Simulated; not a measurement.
Band structure of GdAg

```
CELL_PARAMETERS angstrom
3.66000 0.00000 0.00000
0.00000 3.66000 0.00000
0.00000 0.00000 3.66000
ATOMIC_POSITIONS crystal
Gd 0.50000 0.50000 0.50000
Ag 0.00000 0.00000 0.00000
```

Atoms are numbered in the order listed.

The cell is COD entry 1509358, as deposited and not checked against the literature; nothing was relaxed.

Semilocal functionals without a Hubbard term describe localised f shells poorly; where the shell is localised, the real material differs.

The magnetic state is the one reached from the start moments; no search over orders was made, so it needn't be the ground state.

No spin–orbit coupling, which matters for the heavy atoms here.

Method: DFT, PBE, all-electron LAPW, scalar-relativistic.

Numerical set-up: a Γ-centred 11×11×11 k mesh, Fermi–Dirac smearing of 0.05 eV, basis error target 0.25 meV/atom, spin-polarised from start moments Gd1 7 μB, ending with a cell moment of 7.18 μB.

Points in fractions of the reciprocal vectors of this cell: Γ (0, 0, 0), X (0, 0.5, 0), M (0.5, 0.5, 0), R (0.5, 0.5, 0.5). The path joins them by straight lines in the order Γ–X–M–Γ–R–X–R–M; legs that retrace an earlier one aren't tabulated. Energies are in eV from the Fermi level.

Problem. Metal or insulator at this level of theory?

Solution. No gap opens: metallic or semimetallic.

Problem. Tabulate bands 21 to 26 of the spin-down channel, counted from the lowest band of the run, along the path.

Solution. 
```csv
k (1/Å),point,band 21,band 22,band 23,band 24,band 25,band 26
0.00,Γ,-4.67,-4.67,0.37,0.37,0.37,0.40
0.21,,-4.68,-4.66,0.37,0.37,0.39,0.39
0.43,,-4.72,-4.64,0.23,0.38,0.41,0.41
0.64,,-4.62,-3.84,-0.84,0.38,0.42,0.44
0.86,X,-4.61,-2.69,-2.11,0.38,0.41,0.45
1.07,,-4.67,-2.29,-2.18,0.37,0.40,0.41
1.29,,-4.58,-2.28,-1.33,0.32,0.38,0.40
1.50,,-4.35,-2.26,-0.23,0.21,0.39,0.40
1.72,M,-4.25,-2.20,0.13,0.13,0.40,0.40
2.02,,-4.44,-2.52,-0.23,0.22,0.38,0.40
2.32,,-4.69,-3.90,0.10,0.33,0.40,0.42
2.63,,-4.68,-4.65,0.35,0.37,0.40,0.40
2.93,Γ,-4.67,-4.67,0.37,0.37,0.37,0.40
3.30,,-4.73,-4.59,0.36,0.37,0.37,0.39
3.67,,-4.82,-3.46,0.27,0.27,0.31,0.41
4.05,,-4.45,-2.09,-0.56,-0.56,0.31,0.41
4.42,R,-4.24,-1.21,-1.21,-1.21,-0.06,0.41
4.72,,-4.33,-1.79,-0.86,-0.75,0.27,0.41
5.02,,-4.54,-2.22,-0.85,0.11,0.39,0.40
5.33,,-4.69,-2.22,-1.98,0.35,0.40,0.41
5.63,X,-4.61,-2.69,-2.11,0.38,0.41,0.45
6.85,R,-4.24,-1.21,-1.21,-1.21,-0.06,0.41
7.06,,-4.24,-1.55,-0.99,-0.99,0.17,0.41
7.27,,-4.25,-1.94,-0.44,-0.44,0.35,0.40
7.49,,-4.25,-2.14,0.03,0.03,0.40,0.40
7.70,M,-4.25,-2.20,0.13,0.13,0.40,0.40
```

Run time: the run behind this (2 atoms in its input) needed 51 s on one thread (processor not recorded). The program was a development build.
